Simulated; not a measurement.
# NaMgAs: properties at the relaxed cell, part 2 of 2

The task, for NaMgAs: compare with the cell as listed and compute the optical spectrum.

DFT PBE, scalar-relativistic, plane waves, PAW. Earlier steps stand in the parts before.

## 4. Variant: xc lda, occupations.method cold, occupations.width 0.1

Input file input.yaml:

```yaml
crystal:
  lattice:
    - [4.417, 0.0, 0.0]
    - [0.0, 4.417, 0.0]
    - [0.0, 0.0, 7.13]
  atoms:
    - { symbol: Na, position: [0.5, 0.0, 0.6339072881] }
    - { symbol: Na, position: [0.0, 0.5, 0.3660927119] }
    - { symbol: Mg, position: [0.0, 0.0, 0.0] }
    - { symbol: Mg, position: [0.5, 0.5, 0.0] }
    - { symbol: As, position: [0.5, 0.0, 0.2180116299] }
    - { symbol: As, position: [0.0, 0.5, 0.7819883701] }
basis:
  ecutwfc: 420
kpoints:
  mp_grid: { grid: [6, 6, 4] }
hamiltonian:
  xc: lda
scf:
  occupations: { method: cold, width: 0.1 }
output:
  forces: true
  eigenvalues: true
  stress: true
```

Started as:

```bash
$ dft run input.yaml --threads 1 --pin off --max-ram 2560MiB --backend cpu --events-out ev --progress --plain --runs-dir out
```

Output:

```text
Warning: RAYON_NUM_THREADS=1 ignored (pool sized by the plan → 1); use --threads N
Engine: dft, aarch64-unknown-linux-gnu
Pseudopotentials: kind: paw
Pseudopotential: Na, paw, valence charge 9, recommended cutoff 420 eV (normal), Na.paw
Pseudopotential: Mg, paw, valence charge 10, recommended cutoff 420 eV (normal), Mg.paw
Pseudopotential: As, paw, valence charge 15, recommended cutoff 420 eV (normal), As.paw
Functional definition: SPW92
  exchange = slater_x
  correlation = pw_c
Crystal: 6 atoms, lattice volume = 139.106 Å³
Basis set: ecut = 420 eV, 2711 PW (Γ)
Bands: 41, of which v1, the nominal top of the filled ones, is band 34 counted from 1 (33 counted from 0)
Symmetry: 16 space group operations
Space group: P4/nmm (ITA 129), of the structure as read, at distance tolerance 5.2e-5 Å
k-points: 30 of 144
Non-local potential: Na, projectors of the file, l = 0: 3, l = 1: 2, l = 2: 1
Non-local potential: Mg, projectors of the file, l = 0: 3, l = 1: 2, l = 2: 1
Non-local potential: As, projectors of the file, l = 0: 2, l = 1: 2, l = 2: 3, l = 3: 1
PAW form: soft (Blöchl's): semilocal exchange-correlation on the pseudo side does not see the compensation charge
PAW frozen core: Na, regenerated for the run's functional, and the local potential with it (the file was generated under x = pbe(κ = 0.804, μ = 0.2195149727645171), c = pbe(β = 0.06672455060314922))
PAW frozen core: Mg, regenerated for the run's functional, and the local potential with it (the file was generated under x = pbe(κ = 0.804, μ = 0.2195149727645171), c = pbe(β = 0.06672455060314922))
PAW frozen core: As, regenerated for the run's functional, and the local potential with it (the file was generated under x = pbe(κ = 0.804, μ = 0.2195149727645171), c = pbe(β = 0.06672455060314922))
PAW one-centre angular grid: Na, 110 points (default); XC on 64 Gauss nodes
PAW one-centre angular grid: Mg, 110 points (default); XC on 64 Gauss nodes
PAW one-centre angular grid: As, 590 points (default); XC on 64 Gauss nodes
Initial density: superposition of atomic densities (neutral atoms: chi_scale 0, normalization atom), corrected by the library's trained network
Initial wavefunctions: pseudopotential atomic-orbital guess
Functional: x = slater, c = lda
SCF iter   1: F=—  HF=-16287.630861 eV  |F-HF|=—  |Δ(HF+E_count)|=         —  Δρ=6.42e-3  dr2=2.73e-2  ethr=1.77e-3  ⟨swp⟩=6.6  Hψ=4658  notcnv=0
preconditioner: auto → Resta (q_TF=auto, 2.422 Å⁻¹)  ε∞=3.6  [insulator: Δε(μ)=0.810 eV  Ē_g=7.841 eV  σ=0.100 eV  W_gap=1.00  n_scr=36 (ndim 8)  ℏωp=12.6 eV  f_vac=0.073  D(μ)=0.00/eV (n_scr^D=0)  ε∞_Penn≈3.6]
SCF iter   2: F=—  HF=-16287.613996 eV  |F-HF|=—  |Δ(HF+E_count)|=   1.69e-2  S|Δr|=   1.21e-8  Δρ=2.46e-3  dr2=5.63e-3  ethr=4.02e-5  ⟨swp⟩=2.0  Hψ=2367  notcnv=0
SCF iter   3: F=—  HF=-16287.612692 eV  |F-HF|=—  |Δ(HF+E_count)|=   1.30e-3  S|Δr|=   1.26e-8  Δρ=8.30e-4  dr2=9.29e-4  ethr=8.28e-6  ⟨swp⟩=2.0  Hψ=1379  notcnv=0
automatic band count: iteration 3 solves 40 bands in place of 41: the levels show a gap, and the empty bands left out lie too high to hold charge; the band table lists the bands solved (type scf.n_extra_bands for more)
SCF iter   4: F=—  HF=-16287.612622 eV  |F-HF|=—  |Δ(HF+E_count)|=   7.06e-5  S|Δr|=   7.40e-9  Δρ=1.38e-4  dr2=2.17e-5  ethr=1.37e-6  ⟨swp⟩=2.0  Hψ=1407  notcnv=0
SCF iter   5: F=—  HF=-16287.612607 eV  |F-HF|=—  |Δ(HF+E_count)|=   1.47e-5  S|Δr|=  4.17e-10  Δρ=5.30e-5  dr2=3.41e-6  ethr=3.19e-8  ⟨swp⟩=2.1  Hψ=2099  notcnv=0
SCF iter   6: F=—  HF=-16287.612607 eV  |F-HF|=—  |Δ(HF+E_count)|=   1.14e-7  S|Δr|=  3.59e-11  Δρ=1.72e-5  dr2=3.47e-7  ethr=5.02e-9  ⟨swp⟩=2.0  Hψ=2127  notcnv=0
SCF iter   7: F=-16287.612607 eV  HF=-16287.612607 eV  |F-HF|=1.37e-8  |Δ(HF+E_count)|=   5.64e-8  S|Δr|=  1.21e-10  Δρ=4.87e-6  dr2=2.73e-8  ethr=1.47e-10  ⟨swp⟩=7.8  Hψ=4978  notcnv=0
SCF 1 converged in 7 iterations: F = -16287.612607 eV  dr2 = 2.73e-8
SCF converged after 7 iterations
Stability not checked: this state was not tested for a lower state beside it, because cold or Methfessel-Paxton smearing, or corrected tetrahedra, fill the levels in a way that the test cannot read (fill_not_monotonic; see scf.lower_state_search)
Free energy (F): -16287.612607 eV
F+E_penalty+E_count: -16287.612607 eV  (lagrangian_ev)
Harris-Foulkes:  -16287.612607 eV  (|F-HF|=1.37e-8)
Internal energy: -16287.612607 eV  (E = F + TS)
E sigma→0 (E₀):  -16287.612607 eV
Fermi energy:    5.590589 eV
Step filling:    the computed levels leave a gap of 0.8285 eV = 8.3 smearing widths at the electron count; against every level under it full and every level over it empty, smearing changes F+E_penalty+E_count by -3.44e-10 meV and its σ→0 estimate by -2.14e-8 meV
--- Per-component energies (eV) ---
  E_band       = -1686.841477
  E_kinetic    = 602.199022
  E_local      = -10008.396838  (includes V_loc(G=0)·N_el)
  E_nonlocal   = -904.933910
  E_hartree    = 4321.774014
  E_xc         = -292.655570
  E_vxc        = -334.461527  (∫ρ·V_xc dr)
  E_paw        = -4539.508915  (= ΣΔE_a)
  E_vpaw       = 315.195631  (= ΣTr[D̂ρ^β])
  E_aug_tail   = 0.000009  (compensation charges beyond the density's cutoff)
  E_ewald      = -5470.823617
  E_core_change = 4.733199  (= ΣΔE_core)
  E_smearing   = 0.000000  (= −TS)
  E_closure    = 0.000000  (closes the sum)
  E_count      = -0.000000  (occupations off the electron count; not in F)
  Σ components = -16287.612607   (vs F -16287.612607, Δ=0.00e0)
--- Forces (eV/Å), atoms counted from 1 ---
  atom   1  Na     0.00000000     0.00000000    -0.01976091
  atom   2  Na     0.00000000     0.00000000     0.01976091
  atom   3  Mg     0.00000000     0.00000000     0.00000000
  atom   4  Mg     0.00000000     0.00000000    -0.00000000
  atom   5  As     0.00000000     0.00000000    -0.20038963
  atom   6  As     0.00000000     0.00000000     0.20038963
  max |Σ_I F_I| component: 5.55e-17 eV/Å
--- Stress (GPa, compression-positive) ---
       -2.501518       0.000000       0.000000
        0.000000      -2.501518       0.000000
        0.000000       0.000000      -2.260375
  P = ⅓ Tr σ = -2.4211 GPa (-24.211 kbar)
--- Band table (eV; the first three rows and the last of 30) ---
  k-point 0: bands = ["-69.4156", "-69.4128", "-46.2428", "-46.2410", "-36.8521", "-36.8521", "-36.8444", "-36.8401", "-36.8318", "-36.8318", "-28.9748", "-28.9748", "-28.9746", "-28.9746", "-28.9725", "-28.9725", "-28.9721", "-28.9718", "-28.9676", "-28.9675", "-18.7614", "-18.7528", "-18.7512", "-18.7512", "-18.7370", "-18.7370", "-5.1401", "-4.2637", "1.7813", "3.7866", "3.7866", "4.6493", "5.0975", "5.0975", "5.9260", "6.6975", "7.7163", "9.8218", "10.2284", "10.2284"]
  k-point 1: bands = ["-69.4156", "-69.4128", "-46.2428", "-46.2410", "-36.8521", "-36.8521", "-36.8444", "-36.8401", "-36.8318", "-36.8318", "-28.9748", "-28.9748", "-28.9746", "-28.9746", "-28.9725", "-28.9725", "-28.9721", "-28.9718", "-28.9676", "-28.9675", "-18.7613", "-18.7529", "-18.7512", "-18.7512", "-18.7370", "-18.7370", "-5.0969", "-4.3261", "1.9992", "3.8251", "3.8251", "3.9211", "5.0117", "5.0117", "6.5910", "7.0444", "7.8233", "9.4411", "10.0237", "10.5847"]
  k-point 2: bands = ["-69.4156", "-69.4128", "-46.2428", "-46.2410", "-36.8521", "-36.8521", "-36.8444", "-36.8401", "-36.8318", "-36.8318", "-28.9747", "-28.9747", "-28.9746", "-28.9746", "-28.9725", "-28.9725", "-28.9721", "-28.9718", "-28.9676", "-28.9675", "-18.7612", "-18.7530", "-18.7512", "-18.7512", "-18.7370", "-18.7370", "-5.0460", "-4.3958", "2.3552", "3.2768", "3.8685", "3.8685", "4.9232", "4.9232", "6.9835", "7.6308", "7.9694", "9.0891", "9.1728", "11.1953"]
  k-point 29: bands = ["-69.4142", "-69.4142", "-46.2418", "-46.2418", "-36.8546", "-36.8546", "-36.8422", "-36.8422", "-36.8299", "-36.8299", "-28.9751", "-28.9751", "-28.9747", "-28.9747", "-28.9723", "-28.9723", "-28.9714", "-28.9714", "-28.9677", "-28.9677", "-18.7564", "-18.7564", "-18.7564", "-18.7564", "-18.7377", "-18.7377", "-4.1571", "-4.1571", "1.8227", "1.8227", "3.2261", "3.2261", "3.3548", "3.3548", "7.6558", "7.6558", "9.5972", "9.5972", "9.6618", "9.6618"]
```

Wall time 9.4 s (1 thread of Arm Neoverse V1, shared host); peak memory 0.41 GiB.

| run | ending | energy change | pressure (GPa) | gap (eV) | force (eV/Å) | cycles | time |
| --- | --- | --- | --- | --- | --- | --- | --- |
| step 3 | converged | - | 0.3 | 1.00 | 0.00 | - | 38 s |
| variant | converged | not comparable | -2.4 | 0.83 | 0.20 | 7 | 9.4 s |

After a change of functional the difference of the totals has no physical meaning; the pressure goes from 0.3 to -2.4 GPa, the gap on the mesh goes from 1.00 to 0.83 eV and the largest force goes from 0.00 to 0.20 eV/Å. The smearing changed too.

## 5. Dielectric function, independent particles

Input file input.yaml:

```yaml
crystal:
  lattice:
    - [4.4205346807, 0.0, 0.0]
    - [0.0, 4.4205346807, 0.0]
    - [0.0, 0.0, 7.1864747349]
  atoms:
    - { symbol: Na, position: [0.5, 0.0, 0.6335889539] }
    - { symbol: Na, position: [0.0, 0.5, 0.3664110461] }
    - { symbol: Mg, position: [0.0, 0.0, 0.0] }
    - { symbol: Mg, position: [0.5, 0.5, 0.0] }
    - { symbol: As, position: [0.5, 0.0, 0.2173269107] }
    - { symbol: As, position: [0.0, 0.5, 0.7826730893] }
basis:
  ecutwfc: 420
kpoints:
  mp_grid: { grid: [6, 6, 4] }
hamiltonian:
  xc: pbe
scf:
  occupations: { method: gaussian, width: 0.02 }
  n_extra_bands: 24
output:
  forces: false
  stress: false
  eigenvalues: true
  optics: { e_range: [0, 14], sigma: 0.1, nscf_kmesh: { grid: [9, 9, 6] } }
checkpoint:
  read: start.run
  write: ck
  compress: false
  write_wavefunctions: false
  write_every: 100000
```

Started as:

```bash
$ dft run input.yaml --threads 1 --pin off --max-ram 2560MiB --backend cpu --events-out ev --progress --plain --runs-dir out
```

Output:

```text
Warning: checkpoint.read: basis.xc_grid differs: saved 2, current 1 (points along each axis for each point of the dense box; where the key is left out runs that use forces, runs that use the stress, dielectric runs by a finite field, finite-displacement phonons, runs of phonons.displacement_patterns under a GGA or a meta-GGA, phonons by method: dfpt, dielectric runs by the response, runs on support functions, runs on PAW files under a meta-GGA or a hybrid on one, runs at kind: all_electron or under a hybrid on a GGA, runs under a text's formulas of a gradient, and runs on PAW files that evaluate rPW86 or Becke's exchange or LYP's correlation can take a finer level, which can go by the root key accuracy; a number is taken as typed: the saved number, typed, holds this deck to the state's level, where the deck is accepted there); the SCF iterates at this deck's level from the saved density; a trajectory continued from that state goes on on another energy surface; basis.xc_grid: 2, typed and accepted, keeps it on the saved one
Warning: RAYON_NUM_THREADS=1 ignored (pool sized by the plan → 1); use --threads N
scf.n_extra_bands = 24 over 34 filled bands (N_el = 68.0): the run solves 58 bands
[... 10 set-up lines as earlier in the session ...]
Crystal: 6 atoms, lattice volume = 140.432 Å³
Basis set: ecut = 420 eV, 2753 PW (Γ)
Bands: 58, of which v1, the nominal top of the filled ones, is band 34 counted from 1 (33 counted from 0)
[... 2 set-up lines as earlier in the session ...]
k-points: 30 of 144
[... 7 set-up lines as earlier in the session ...]
Initial density: read from a saved state, or passed on in memory by an earlier SCF of this step, an earlier step, the calling program or the single point that the run made first
[... 2 set-up lines as earlier in the session ...]
iter 1 solved again at ethr=2.90e-7 eV; its pass at ethr=3.10e-3 eV (dr2=1.97e-4 eV) is discarded
SCF iter   1: F=—  HF=-16536.563920 eV  |F-HF|=—  |Δ(HF+E_count)|=         —  Δρ=4.55e-6  dr2=2.70e-8  ethr=2.90e-7  ⟨swp⟩=8.8  Hψ=13741  notcnv=0  defer=4
eigensolver tolerance schedule: the retry pair's looser diagonalisation over-reported the residual by 7314.08 of it (diagonalisation noise at 2.17 of the residual, at the tolerance the schedule requests for it); recorded, not acted on — ethr = c·dr2/N_el stays at c = 1.0e-1
preconditioner: auto → Resta (q_TF=auto, 2.418 Å⁻¹)  ε∞=2.0  [insulator: Δε(μ)=0.952 eV  Ē_g=12.467 eV  σ=0.020 eV  W_gap=1.00  n_scr=36 (ndim 8)  ℏωp=12.5 eV  f_vac=0.073  D(μ)=0.00/eV (n_scr^D=0)  ε∞_Penn≈2.0]
SCF iter   2: F=—  HF=-16536.563920 eV  |F-HF|=—  |Δ(HF+E_count)|=   5.60e-7  Δρ=2.46e-6  dr2=6.27e-9  ethr=3.96e-11  ⟨swp⟩=3.1  Hψ=3383  notcnv=0  defer=1
SCF iter   3: F=—  HF=-16536.563920 eV  |F-HF|=—  |Δ(HF+E_count)|=   9.88e-9  Δρ=8.25e-7  dr2=1.37e-9  ethr=9.22e-12  ⟨swp⟩=2.1  Hψ=1837  notcnv=0  defer=1
SCF iter   4: F=—  HF=-16536.563920 eV  |F-HF|=—  |Δ(HF+E_count)|=   1.33e-9  Δρ=1.64e-7  dr2=4.10e-11  ethr=2.01e-12  ⟨swp⟩=2.3  Hψ=2015  notcnv=0  defer=1
SCF iter   5: F=-16536.563920 eV  HF=-16536.563920 eV  |F-HF|=0.00e0  |Δ(HF+E_count)|=  5.09e-11  Δρ=5.40e-8  dr2=3.19e-12  ethr=1.00e-12  ⟨swp⟩=6.8  Hψ=5506  notcnv=0
SCF 1 converged in 5 iterations: F = -16536.563920 eV  dr2 = 3.19e-12
NSCF: frozen V_eff on 60 k-points
Optics k sum: 0 of 60 k-points
[...]
NSCF: frozen V_eff on 1 k-points
NSCF: frozen V_eff on 1 k-points
NSCF: frozen V_eff on 1 k-points
NSCF: frozen V_eff on 1 k-points
SCF converged after 5 iterations
Free energy (F): -16536.563920 eV
Harris-Foulkes:  -16536.563920 eV  (|F-HF|=0.00e0)
Internal energy: -16536.563920 eV  (E = F + TS)
E sigma→0 (E₀):  -16536.563920 eV
Fermi energy:    5.745180 eV
--- Per-component energies (eV) ---
  E_band       = -1677.283309
  E_kinetic    = 600.531425
  E_local      = -10033.242778  (includes V_loc(G=0)·N_el)
  E_nonlocal   = -920.156154
  E_hartree    = 4341.519825
  E_xc         = -295.645882
  E_vxc        = -335.286210  (∫ρ·V_xc dr)
  E_paw        = -4781.802153  (= ΣΔE_a)
  E_vpaw       = 327.830757  (= ΣTr[D̂ρ^β])
  E_aug_tail   = -0.000031  (compensation charges beyond the density's cutoff)
  E_ewald      = -5447.768172
  E_smearing   = -0.000000  (= −TS)
  E_closure    = 0.000000  (closes the sum)
  Σ components = -16536.563920   (vs F -16536.563920, Δ=0.00e0)
--- Band table (eV; the first three rows and the last of 30) ---
  k-point 0: bands = ["-69.9226", "-69.9200", "-46.6911", "-46.6895", "-36.6851", "-36.6851", "-36.6790", "-36.6748", "-36.6654", "-36.6654", "-28.6541", "-28.6541", "-28.6539", "-28.6539", "-28.6521", "-28.6521", "-28.6507", "-28.6504", "-28.6463", "-28.6462", "-18.6188", "-18.6125", "-18.6125", "-18.6106", "-18.5992", "-18.5992", "-4.8933", "-4.0207", "1.9806", "3.9791", "3.9791", "4.8146", "5.2693", "5.2693", "6.2208", "6.9280", "7.9900", "10.0293", "10.4436", "10.4436", "11.2328", "12.6933", "12.7248", "13.1109", "13.3975", "13.7065", "13.7065", "14.0082", "14.0082", "16.2009", "16.4927", "16.5742", "16.5742", "16.8226", "17.4273", "18.2755", "18.2755", "19.1651"]
  k-point 1: bands = ["-69.9226", "-69.9200", "-46.6911", "-46.6895", "-36.6851", "-36.6851", "-36.6790", "-36.6748", "-36.6654", "-36.6654", "-28.6541", "-28.6541", "-28.6540", "-28.6540", "-28.6521", "-28.6520", "-28.6507", "-28.6504", "-28.6463", "-28.6462", "-18.6187", "-18.6125", "-18.6125", "-18.6107", "-18.5992", "-18.5992", "-4.8521", "-4.0807", "2.1964", "4.0153", "4.0153", "4.1236", "5.1892", "5.1892", "6.8374", "7.2774", "8.0961", "9.6632", "10.2061", "10.7890", "10.7890", "12.3956", "12.7704", "13.0848", "13.0848", "13.3914", "14.1930", "14.1930", "14.8003", "15.6642", "16.2880", "16.2880", "16.7796", "17.4453", "17.7032", "18.3095", "18.3095", "18.4091"]
  k-point 2: bands = ["-69.9226", "-69.9200", "-46.6911", "-46.6895", "-36.6851", "-36.6851", "-36.6790", "-36.6748", "-36.6654", "-36.6654", "-28.6541", "-28.6541", "-28.6540", "-28.6540", "-28.6521", "-28.6520", "-28.6507", "-28.6504", "-28.6463", "-28.6462", "-18.6187", "-18.6125", "-18.6125", "-18.6108", "-18.5992", "-18.5992", "-4.8040", "-4.1473", "2.5434", "3.4981", "4.0558", "4.0558", "5.1067", "5.1067", "7.1877", "7.8881", "8.2417", "9.3197", "9.3711", "11.3684", "11.3684", "11.7602", "12.3296", "12.3296", "12.8205", "14.3590", "14.3590", "14.4029", "15.3348", "15.8488", "15.8488", "16.0181", "16.3578", "16.9265", "18.0906", "19.3354", "19.3354", "19.4010"]
  k-point 29: bands = ["-69.9213", "-69.9213", "-46.6903", "-46.6903", "-36.6875", "-36.6875", "-36.6768", "-36.6768", "-36.6636", "-36.6636", "-28.6545", "-28.6545", "-28.6540", "-28.6540", "-28.6519", "-28.6519", "-28.6500", "-28.6500", "-28.6464", "-28.6464", "-18.6175", "-18.6175", "-18.6140", "-18.6140", "-18.5998", "-18.5998", "-3.9064", "-3.9064", "2.0331", "2.0331", "3.4211", "3.4211", "3.5456", "3.5456", "7.8423", "7.8423", "9.8082", "9.8082", "9.8338", "9.8338", "10.6132", "10.6132", "14.3516", "14.3516", "15.1495", "15.1495", "16.6650", "16.6650", "16.7166", "16.7166", "18.2223", "18.2223", "18.8442", "18.8442", "18.9008", "18.9008", "19.4111", "19.4111"]
```

Run time: 3.3 min. Hardware: 1 thread of Arm Neoverse V1, shared host; peak memory 1.5 GiB.

start.run is the saved state of the run that this one goes on from.

This is the independent-particle response: no local fields and no excitons. The solved bands cover transitions up to 12.0 eV in what follows. Bands above them add 0.07 to ε₁ at zero energy, put in as a constant. From optics.tsv, light polarised along x:

| E (eV) | ε₁ | ε₂ |
| --- | --- | --- |
| 0.4 | 9.69 | 0.00 |
| 0.8 | 10.42 | 0.01 |
| 1.2 | 11.08 | 1.50 |
| 1.6 | 11.15 | 1.89 |
| 2.0 | 12.47 | 2.23 |
| 2.4 | 15.01 | 4.63 |
| 2.8 | 17.27 | 9.75 |
| 3.2 | 10.72 | 19.42 |
| 3.6 | -1.22 | 17.96 |
| 4.0 | 0.73 | 9.46 |
| 4.4 | 0.85 | 12.03 |
| 4.8 | -1.92 | 11.01 |
| 5.2 | -4.19 | 8.96 |
| 5.6 | -4.87 | 6.95 |
| 6.0 | -4.97 | 4.78 |
| 6.4 | -4.08 | 3.12 |
| 6.8 | -3.38 | 2.47 |
| 7.2 | -2.94 | 2.02 |
| 7.6 | -2.55 | 1.24 |
| 8.0 | -1.90 | 1.05 |
| 8.4 | -1.68 | 0.95 |
| 8.8 | -1.41 | 0.69 |
| 9.2 | -1.11 | 0.53 |
| 9.6 | -0.85 | 0.45 |
| 10.0 | -0.66 | 0.40 |
| 10.4 | -0.47 | 0.36 |
| 10.8 | -0.33 | 0.36 |
| 11.2 | -0.26 | 0.34 |
| 11.6 | -0.13 | 0.28 |
| 12.0 | -0.02 | 0.30 |

## 6. What came out

The summary covers parts 1 to 2.

```
                                                                                quantity                                                                                             value
                                                                             listed cell                                         1.2 meV/atom above the relaxed cell, 0.6 GPa, gap 1.00 eV
                                                              listed cell, atoms relaxed                                         0.3 meV/atom above the relaxed cell, 0.3 GPa, gap 1.00 eV
                                                                  highest peak of ε₂ (x)                                                                                    20.0 at 3.4 eV
                                                              reflectivity at 2.2 eV (x)                                                                                              0.34
                                                                   ε₁ at zero energy (x)                                                                                              9.51
                                                                   α passes 10⁴ cm⁻¹ (x)                                                                                         at 1.0 eV
step 4, run with xc lda, occupations.method cold, occupations.width 0.1 (against step 3)  converged; the pressure goes from 0.3 to -2.4 GPa; the gap on the mesh goes from 1.00 to 0.83 eV
```

What this shows: Held at the listed cell, the crystal is under 0.3 GPa and lies 0.3 meV/atom higher. The absorption edge (1.0 eV along x) is to be set beside the least direct gap on the SCF mesh, 0.95 eV. The energies are Kohn-Sham differences, with no quasiparticle shift and no excitons. With a semilocal gap the spectrum usually lies too low in energy, while excitons would move weight downwards.
